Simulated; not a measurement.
**LaSbTe under changes of volume**

One of the cells (31.569 Å³/atom); the others are scaled copies at fixed shape and fractional positions:

```
La Te Sb
1.0
     4.40987    0.00000    0.00000
     0.00000    4.40987    0.00000
     0.00000    0.00000    9.73998
La Te Sb
2 2 2
Direct
  0.50000 0.00000 0.27768
  0.00000 0.50000 0.72232
  0.50000 0.00000 0.62747
  0.00000 0.50000 0.37253
  0.50000 0.50000 0.00000
  0.00000 0.00000 0.00000
```

The cell is a database's computed one.

- Program: an electronic-structure code
- Functional: PBEsol
- Potentials or basis: built-in PAW
- Cutoff: 420 eV (not typed: the program's choice for these potentials)
- k mesh: 6 × 6 × 3
- Occupations: fermi-dirac, width 0.05 eV
- Spin: no spin polarisation

```tsv
volume (Å³/atom)	energy over the lowest point (meV/atom)	pressure (GPa)	largest force (eV/Å)
29.675	0.81	0.9	0.081
30.306	0.00	-0.5	0.061
30.937	4.22	-1.7	0.042
31.569	12.93	-2.7	0.024
32.200	?	?	?
32.832	41.98	-4.6	0.039
33.463	61.50	-5.3	0.053
```

**Question.** What does the run at 32.200 Å³/atom give?

**Answer.** Energy over the lowest point 25.66 meV/atom; pressure -3.7 GPa; largest force 0.024 eV/Å.

Worked out: A Birch-Murnaghan fit of order 3 (a polynomial in V^(-2/3)) to the other rows has its minimum at 30.08 Å³/atom with B0 = V·E''(V) = 63 GPa and B' = 4.3 at fixed shape and positions, which overstates the stiffness. It gives 25.65 meV/atom at 32.200 Å³/atom, against the run's 25.66, and -dE/dV = -3.7 GPa, against -3.7.

Energies are extrapolated to zero smearing.

Caveats: the PAW data sets come from PBE, with cores solved anew for the run's functional, which leaves a small shift of forces and pressure.

Run times: 7 timed runs behind this (PBEsol single point; inputs of 6 atoms) took 9.3 to 12 s of wall time each (median 11 s), on one thread of Intel Xeon at 2.3 GHz. Launch command: `dft run input.yaml --threads 1 --pin off --max-ram 3584MiB --backend cpu --events-out ev --progress --plain --runs-dir out`. The hosts were shared with other jobs. The program was a development build.
